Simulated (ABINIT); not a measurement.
# ZrH2 (Fm-3m) in ABINIT: a series of runs

Runs on ZrH2. Level: PBEsol. Tasks: optical spectrum, positron lifetime.

Program: ABINIT 10.8.3 (patched build). These are calculated values, not measurements. Logs are shortened: lines on timing, memory, paths and dates and some standing lists are left out, and cuts for length are marked. The log counts tension as positive stress, the text compression.

### 1 The crystal as given

It takes space group Fm-3m (No. 225, cubic). The conventional cell has a = 4.818 Å, b = 4.818 Å, c = 4.818 Å, α = 90.00°, β = 90.00°, γ = 90.00°. Zr (site symmetry m-3m) is surrounded by 8 H at 2.09 Å. H (site symmetry -43m) has 4 Zr at 2.09 Å as nearest neighbours.

The cell is a database's computed one.

### 2 Optical spectrum, PBEsol (cell relaxed at zero pressure by an earlier run)

Input file run.abi:

```
# Datasets
ndtset 3

# Pseudopotentials
pp_dirpath "./"
pseudos "Zr.upf, H.upf"

# Structure
acell 3.3687026958 3.3687026958 3.3687026958 Angstrom
rprim
     0.0000000000     0.7071067812     0.7071067812
     0.7071067812     0.0000000000     0.7071067812
     0.7071067812     0.7071067812     0.0000000000
ntypat 2
znucl 40 1
natom 3
typat 1 2 2
chkprim 0
chksymtnons 0
tolsym 1.0e-6
xred
            0.0            0.0            0.0
            1/4            1/4            1/4
            3/4            3/4            3/4

# Plane-wave basis
ecut 979.609905 eV
ecutsm 0.5

# k points
ngkpt 6 6 6
nshiftk 4
shiftk
     0.5000000000     0.5000000000     0.5000000000
     0.5000000000     0.0000000000     0.0000000000
     0.0000000000     0.5000000000     0.0000000000
     0.0000000000     0.0000000000     0.5000000000
istwfk *1

# Exchange and correlation
ixc -116133

# Bands and occupations
occopt 3
tsmear 0.05 eV

# SCF cycle
nstep 80

# Output
iomode 3
prteig 0
prtebands 0

# Dataset 1: ground state
nband1 11
tolvrs1 1.0e-12
prtden1 1
prtwf1 0
kptopt1 1

# Dataset 2: empty bands at fixed density
iscf2 -3
getden2 1
nband2 19
nbdbuf2 4
tolwfr2 1.0e-12
nstep2 120
prtden2 0
kptopt2 1

# Dataset 3: wave functions and velocity matrix elements in the full zone
optdriver3 8
wfk_task3 "wfk_optics_fullbz"
getwfk3 2
nband3 15
kptopt3 1
prtevk3 1
inclvkb3 2
```

Input file optic.abi:

```
&FILES
 ddkfile_1 = 'runo_DS3_1_EVK.nc',
 ddkfile_2 = 'runo_DS3_2_EVK.nc',
 ddkfile_3 = 'runo_DS3_3_EVK.nc',
 wfkfile = 'runo_DS3_WFK.nc'
/
&PARAMETERS
 broadening = 0.007350,
 domega = 0.002,
 maxomega = 0.8,
 scissor = 0.000000,
 tolerance = 0.002
/
&COMPUTATIONS
 num_lin_comp = 1,
 lin_comp = 11,
 num_nonlin_comp = 0
/
```

Potentials or basis: PseudoDojo NC SR PBEsol v0.4 stringent.

The run is started by

```console
$ abinit run.abi > log 2>&1
$ optic optic.abi > optic.log 2>&1
```

run.abo:

```text
.Version 10.8.3 of ABINIT
 DATASET    1 : space group Fm -3 m (#225); Bravais cF (face-center cubic)
================================================================================
 Values of the parameters that define the memory need for DATASET  1.
     intxc =       0    ionmov =       0      iscf =       7    lmnmax =       6
     lnmax =       6     mgfft =      36  mpssoang =       3    mqgrid =    3001
     natom =       3  nloc_mem =       1    nspden =       1   nspinor =       1
    nsppol =       1      nsym =      48    n1xccc =    2501    ntypat =       2
    occopt =       3   xclevel =       2
       mpw =        1899          nfft =       46656          nkpt =          28
================================================================================
================================================================================
[... 13 lines left out ...]
 DATASET    3 : space group Fm -3 m (#225); Bravais cF (face-center cubic)
================================================================================
 Values of the parameters that define the memory need for DATASET  3.
     intxc =       0    ionmov =       0      iscf =       7    lmnmax =       6
     lnmax =       6     mgfft =      36  mpssoang =       3    mqgrid =    3001
     natom =       3  nloc_mem =       1    nspden =       1   nspinor =       1
    nsppol =       1      nsym =      48    n1xccc =    2501    ntypat =       2
    occopt =       3   xclevel =       2
       mpw =        1899          nfft =       46656          nkpt =          28
================================================================================
================================================================================

--------------------------------------------------------------------------------
------------- Echo of variables that govern the present computation ------------
--------------------------------------------------------------------------------
 -outvars: echo values of preprocessed input variables --------
            acell      6.3659254947E+00  6.3659254947E+00  6.3659254947E+00 Bohr
              amu      9.12240000E+01  1.00794000E+00
          chkprim           0
      chksymtnons           0
             ecut      3.60000000E+01 Hartree
           ecutsm      5.00000000E-01 Hartree
           getden1          0
           getden2          1
           getden3          0
           getwfk1          0
           getwfk2          0
           getwfk3          2
             iscf1          7
             iscf2         -3
             iscf3          7
              ixc     -116133
           jdtset        1    2    3
         kptrlatt        6   -6    6     -6    6    6     -6   -6    6
          kptrlen      5.40166690E+01
            natom           3
            nband1         11
            nband2         19
            nband3         15
           nbdbuf1          0
           nbdbuf2          4
           nbdbuf3          0
           ndtset           3
            ngfft          36      36      36
             nkpt          28
            nstep1         80
            nstep2        120
            nstep3         80
             nsym          48
           ntypat           2
           occopt           3
        optdriver1          0
        optdriver2          0
        optdriver3          8
           prtden1          1
           prtden2          0
           prtden3          1
        prtebands           0
           prteig           0
           prtevk1          0
           prtevk2          0
           prtevk3          1
            prtwf1          0
            prtwf2          1
            prtwf3          1
            rprim      0.0000000000E+00  7.0710678120E-01  7.0710678120E-01
                       7.0710678120E-01  0.0000000000E+00  7.0710678120E-01
                       7.0710678120E-01  7.0710678120E-01  0.0000000000E+00
           shiftk      5.00000000E-01  5.00000000E-01  5.00000000E-01
          spgroup         225
           tolsym      1.00000000E-06
           tolvrs1     1.00000000E-12
           tolvrs2     0.00000000E+00
           tolvrs3     0.00000000E+00
           tolwfr1     0.00000000E+00
           tolwfr2     1.00000000E-12
           tolwfr3     0.00000000E+00
           tsmear      1.83746611E-03 Hartree
            typat      1  2  2
         wfk_task1          0
         wfk_task2          0
         wfk_task3          7
           xangst      0.0000000000E+00  0.0000000000E+00  0.0000000000E+00
[... 212 lines left out ...]
tolerances: {tolwfr: 1.00E-12, }
...

     iter   Etot(hartree)      deltaE(h)  residm     vres2
 Non-SCF case, kpt    1 ( -0.08333 -0.16667  0.00000), residuals and eigenvalues=
  5.99E-13  1.19E-13  9.11E-13  9.83E-13  4.00E-13  1.87E-13  1.28E-13  4.20E-13
  7.81E-13  2.27E-13  9.11E-13  3.71E-13  3.09E-13  1.81E-13  7.07E-13  8.18E-11
  1.54E-11  2.74E-09  1.29E-07
 -1.4269E+00 -6.1615E-01 -6.1167E-01 -6.1138E-01  4.2220E-02  2.4699E-01
  3.7652E-01  3.7716E-01  4.3629E-01  4.6780E-01  4.7465E-01  7.0870E-01
  8.6004E-01  8.6258E-01  9.3969E-01  1.0229E+00  1.0361E+00  1.0942E+00
  1.1560E+00
 prteigrs : prtvol=0 or 1, do not print more k-points.

--- !ResultsGS
iteration_state: {dtset: 2, }
comment   : Summary of ground state results
lattice_vectors:
- [  0.0000000,   4.5013891,   4.5013891, ]
- [  4.5013891,   0.0000000,   4.5013891, ]
- [  4.5013891,   4.5013891,   0.0000000, ]
lattice_lengths: [   6.36593,    6.36593,    6.36593, ]
lattice_angles: [ 60.000,  60.000,  60.000, ] # degrees, (23, 13, 12)
lattice_volume:   1.8241883E+02
convergence: {deltae:  0.000E+00, res2:  0.000E+00, residm:  9.995E-13, diffor:  0.000E+00, }
etotal    :  -5.18172559E+01
entropy   :   0.00000000E+00
fermie    :   3.76784590E-01
cartesian_stress_tensor: null
pressure_GPa: null
xred      :
- [  0.0000E+00,   0.0000E+00,   0.0000E+00, Zr]
- [  2.5000E-01,   2.5000E-01,   2.5000E-01,  H]
- [  7.5000E-01,   7.5000E-01,   7.5000E-01,  H]
cartesian_forces: null
force_length_stats: {min: null, max: null, mean: null, }
...

 Integrated electronic density in atomic spheres:
 ------------------------------------------------
 Atom  Sphere_radius  Integrated_density
    1        2.00000          8.41036778
    2        2.00000          1.68464398
    3        2.00000          1.68464398
================================================================================

 ----iterations are completed or convergence reached----

 Mean square residual over all n,k,spin=   41.295E-14; max=  99.954E-14
 reduced coordinates (array xred) for    3 atoms
       0.000000000000      0.000000000000      0.000000000000
       0.250000000000      0.250000000000      0.250000000000
       0.750000000000      0.750000000000      0.750000000000

 cartesian coordinates (angstrom) at end:
    1      0.00000000000000     0.00000000000000     0.00000000000000
    2      1.19101626002345     1.19101626002345     1.19101626002345
    3      3.57304878007035     3.57304878007035     3.57304878007035
 length scales=  6.365925494669  6.365925494669  6.365925494669 bohr
              =  3.368702695800  3.368702695800  3.368702695800 angstroms
 Eigenvalues (hartree) for nkpt=  28  k points:
 kpt#   1, nband= 19, wtk=  0.02778, kpt= -0.0833 -0.1667  0.0000 (reduced coord)
  -1.42694   -0.61615   -0.61167   -0.61138    0.04222    0.24699    0.37652    0.37716
   0.43629    0.46780    0.47465    0.70870    0.86004    0.86258    0.93969    1.02291
   1.03607    1.09416    1.15600
      occupation numbers for kpt#   1
   2.00000    2.00000    2.00000    2.00000    2.00000    2.00000    1.07137    0.89945
   0.00000    0.00000    0.00000    0.00000    0.00000    0.00000    0.00000    0.00000
   0.00000    0.00000    0.00000
 prteigrs : prtvol=0 or 1, do not print more k-points.

--- !EnergyTerms
iteration_state     : {dtset: 2, }
comment             : Components of total free energy in Hartree
kinetic             :  1.56122416336000E+01
hartree             :  7.13864116590605E+00
xc                  : -1.07112782535603E+01
Ewald energy        : -3.94357298159743E+01
psp_core            :  1.50417031258932E+00
local_psp           : -3.09821614786834E+01
non_local_psp       :  5.05733074671430E+00
internal            : -5.18167856894083E+01
'-kT*entropy'       : -4.70061955187937E-04
total_energy        : -5.18172557513635E+01
...

--- !EnergyTermsDC
iteration_state     : {dtset: 2, }
comment             : '"Double-counting" decomposition of free energy'
band_energy         : -5.30505975009476E+00
Ewald energy        : -3.94357298159743E+01
psp_core            :  1.50417031258932E+00
xc_dc               : -8.58016662458540E+00
internal            : -5.18167858780651E+01
'-kT*entropy'       : -4.70061955187937E-04
total_energy_dc     : -5.18172559400203E+01
...

================================================================================
== DATASET  3 ==================================================================

--- !DatasetInfo
iteration_state: {dtset: 3, }
dimensions: {natom: 3, nkpt: 28, mband: 15, nsppol: 1, nspinor: 1, nspden: 1, mpw: 1899, }
cutoff_energies: {ecut:  36.0, pawecutdg:  -1.0, }
electrons: {nelect:   1.40000000E+01, charge:   0.00000000E+00, occopt:   3.00000000E+00, tsmear:   1.83746611E-03, }
meta: {optdriver: 8, wfk_task: 7, }
...

 mkfilename : getwfk/=0, take file _WFK from output of DATASET   2.

--------------------------------------------------------------------------------

 Computation of velocity matrix elements (DDK)

 Parameters extracted from the Abinit header:
    ecut:     36.0
    nkpt:    864
    mband:   19
    nsppol:  1
    nspinor: 1
    useylm:  0
    inclvkb: 2
    bmin: 1, bmax: 19
    Computing diagonal and off-diagonal matrix elements
    Between band index bmin: 1, bmax: 19

== END DATASET(S) ==============================================================
================================================================================

 -outvars: echo values of variables after computation  --------
            acell      6.3659254947E+00  6.3659254947E+00  6.3659254947E+00 Bohr
           etotal1    -5.1817255940E+01
           etotal2    -5.1817255940E+01
           etotal3     0.0000000000E+00
            fcart1    -0.0000000000E+00 -0.0000000000E+00 -0.0000000000E+00
                      -0.0000000000E+00 -0.0000000000E+00 -0.0000000000E+00
                      -0.0000000000E+00 -0.0000000000E+00 -0.0000000000E+00
            fcart3     0.0000000000E+00  0.0000000000E+00  0.0000000000E+00
                       0.0000000000E+00  0.0000000000E+00  0.0000000000E+00
                       0.0000000000E+00  0.0000000000E+00  0.0000000000E+00
            rprim      0.0000000000E+00  7.0710678120E-01  7.0710678120E-01
                       7.0710678120E-01  0.0000000000E+00  7.0710678120E-01
                       7.0710678120E-01  7.0710678120E-01  0.0000000000E+00
           strten1    -8.8441099860E-07 -8.8441099860E-07 -8.8441099860E-07
                       0.0000000000E+00  0.0000000000E+00  0.0000000000E+00
           strten3     0.0000000000E+00  0.0000000000E+00  0.0000000000E+00
                       0.0000000000E+00  0.0000000000E+00  0.0000000000E+00
           xangst      0.0000000000E+00  0.0000000000E+00  0.0000000000E+00
                       1.1910162600E+00  1.1910162600E+00  1.1910162600E+00
                       3.5730487801E+00  3.5730487801E+00  3.5730487801E+00
             xred      0.0000000000E+00  0.0000000000E+00  0.0000000000E+00
                       2.5000000000E-01  2.5000000000E-01  2.5000000000E-01
                       7.5000000000E-01  7.5000000000E-01  7.5000000000E-01
 Calculation completed.
```

Run time: 59 s. Hardware: 1 thread of Arm Neoverse V1, shared host; peak memory 0.59 GiB.

What came out:

```yaml
Free_energy: -1410.0194 eV
Pressure: 0.0 GPa
```

Dielectric function (mean over the directions given):
```
energy (eV)  real part  imaginary part
       0.33      42.10           23.90
       0.98      18.52           18.63
       1.63       4.41           16.98
       2.29       4.79           16.87
       2.94       3.41            9.78
       3.70      -0.05           10.37
       4.35       1.00            5.72
       5.01       2.54            7.12
       5.66      -0.01            6.77
       6.31       0.92            3.97
       7.08       1.45            4.53
       7.73       1.40            4.69
       8.38       0.21            6.23
       9.03      -1.42            5.25
       9.69      -0.74            3.19
      10.45       0.36            2.96
      11.10      -0.66            5.57
      11.76      -1.40            2.92
      12.41      -1.16            2.14
      13.06      -0.95            2.38
      13.82      -0.92            1.86
      14.48      -0.94            1.42
      15.13      -0.54            0.92
      15.78      -0.53            1.15
      16.44      -0.40            0.79
      17.20      -0.29            0.52
      17.85      -0.26            0.58
      18.50       0.02            0.33
      19.16       0.00            0.39
      19.92       0.23            0.23
```

Caveat: the intraband (Drude) term is left out; spectra need much finer meshes, so this one isn't converged; independent-particle spectra lack excitons.

### 3 Positron lifetime, PBEsol

Input file run.abi:

```
# Datasets
ndtset 2

# Pseudopotentials
pp_dirpath "./"
pseudos "Zr.GGA_PBE-JTH.xml, H.GGA_PBE-JTH.xml"

# Structure
acell 3*1.0
rprim
     0.0000000000     4.5527754226     4.5527754226
     4.5527754226     0.0000000000     4.5527754226
     4.5527754226     4.5527754226     0.0000000000
ntypat 2
znucl 40 1
natom 3
typat 1 2 2
xred
            0.0            0.0            0.0
            1/4            1/4            1/4
            3/4            3/4            3/4

# Plane-wave basis
ecut 19.0
pawecutdg 38.0

# Exchange and correlation
ixc -116133

# SCF cycle
nstep 80

# Output
iomode 3
prteig 0
prtebands 0
prtwf 0

# Dataset 1: electrons
kptopt1 1
ngkpt1 7 7 7
nshiftk1 1
shiftk1 0.0 0.0 0.0
nband1 11
occopt1 3
tsmear1 0.00183747
tolvrs1 1.0e-10
prtden1 1

# Dataset 2: positron in the electrons' density
positron2 1
ixcpositron2 1
getden2 1
kptopt2 0
nkpt2 1
kpt2 0.0 0.0 0.0
nband2 1
occopt2 2
occ2 1.0
posocc2 1.0
toldfe2 1.0e-7
nline2 10
nnsclo2 2
optforces2 0
optstress2 0
prtden2 0
```

Potentials or basis: JTH PAW PBE v2.0.

The run is started by

```console
$ abinit run.abi > log 2>&1
```

run.abo:

```text
.Version 10.8.3 of ABINIT
 DATASET    1 : space group Fm -3 m (#225); Bravais cF (face-center cubic)
================================================================================
 Values of the parameters that define the memory need for DATASET  1.
     intxc =       0    ionmov =       0      iscf =      17    lmnmax =      18
     lnmax =       6     mgfft =      27  mpssoang =       3    mqgrid =    3001
     natom =       3  nloc_mem =       2    nspden =       1   nspinor =       1
    nsppol =       1      nsym =      48    n1xccc =       1    ntypat =       2
    occopt =       3   xclevel =       2
       mpw =         757          nfft =       19683          nkpt =          20
 PAW method is used; the additional fine FFT grid is defined by:
   mgfftf=        36    nfftf =     46656
================================================================================
================================================================================

 DATASET    2 : space group Fm -3 m (#225); Bravais cF (face-center cubic)
================================================================================
 Values of the parameters that define the memory need for DATASET  2.
     intxc =       0    ionmov =       0      iscf =      17    lmnmax =      18
     lnmax =       6     mgfft =      27  mpssoang =       3    mqgrid =    3001
     natom =       3  nloc_mem =       2    nspden =       1   nspinor =       1
    nsppol =       1      nsym =      48    n1xccc =       1    ntypat =       2
    occopt =       2   xclevel =       2
       mpw =         363          nfft =       19683          nkpt =           1
 PAW method is used; the additional fine FFT grid is defined by:
[... 480 lines left out ...]

--- !EnergyTermsDC
iteration_state     : {dtset: 2, }
comment             : '"Double-counting" decomposition of free energy'
band_energy         : -5.51714425678224E-01
PAW spherical_terms :  0.00000000000000E+00
electron_positron_dc: -4.58038827655668E-02
positronic          : -5.97518308443790E-01
electronic          : -4.87229144463014E+01
electron_positron_interaction:  4.58038827655837E-02
total_energy_dc     : -4.92746288719796E+01
total_energy_dc_eV  : -1.34083095836280E+03
...

== END DATASET(S) ==============================================================
================================================================================

 -outvars: echo values of variables after computation  --------
            acell      1.0000000000E+00  1.0000000000E+00  1.0000000000E+00 Bohr
           etotal1    -4.8722914446E+01
           etotal2    -4.9274628872E+01
            fcart1     4.8130647547E-32 -4.8130647547E-32 -4.8130647547E-32
                      -9.6261295095E-32  9.6261295095E-32  9.6261295095E-32
                       4.8130647547E-32 -4.8130647547E-32 -4.8130647547E-32
            fcart2     9.9999999999E+99  9.9999999999E+99  9.9999999999E+99
                       9.9999999999E+99  9.9999999999E+99  9.9999999999E+99
                       9.9999999999E+99  9.9999999999E+99  9.9999999999E+99
            rprim      0.0000000000E+00  4.5527754226E+00  4.5527754226E+00
                       4.5527754226E+00  0.0000000000E+00  4.5527754226E+00
                       4.5527754226E+00  4.5527754226E+00  0.0000000000E+00
           strten1     1.6783435633E-04  1.6783435633E-04  1.6783435633E-04
                       0.0000000000E+00  0.0000000000E+00  0.0000000000E+00
           strten2     9.9999999999E+99  9.9999999999E+99  9.9999999999E+99
                       9.9999999999E+99  9.9999999999E+99  9.9999999999E+99
           xangst      0.0000000000E+00  0.0000000000E+00  0.0000000000E+00
                       1.2046124992E+00  1.2046124992E+00  1.2046124992E+00
                       3.6138374975E+00  3.6138374975E+00  3.6138374975E+00
             xred      0.0000000000E+00  0.0000000000E+00  0.0000000000E+00
                       2.5000000000E-01  2.5000000000E-01  2.5000000000E-01
                       7.5000000000E-01  7.5000000000E-01  7.5000000000E-01
 Calculation completed.
```

Run time: 7.9 s. Hardware: 1 thread of Arm Neoverse V1, shared host; peak memory 0.08 GiB.

Results:

```yaml
Free_energy: -1325.8180 eV
Pressure: -4.9 GPa
Band_gap_on_the_k_mesh: none (metal or under the smearing width)
Positron_lifetime_one_positron_a_cell: 169 ps
Positron_lifetime_core_in_the_independent-particle_model: 154 ps
Positron_lifetime: 154 ps
```

Caveat: the PAW basis is incomplete for the positron; the PAW data sets were made with another functional, which shifts forces and pressure a little.
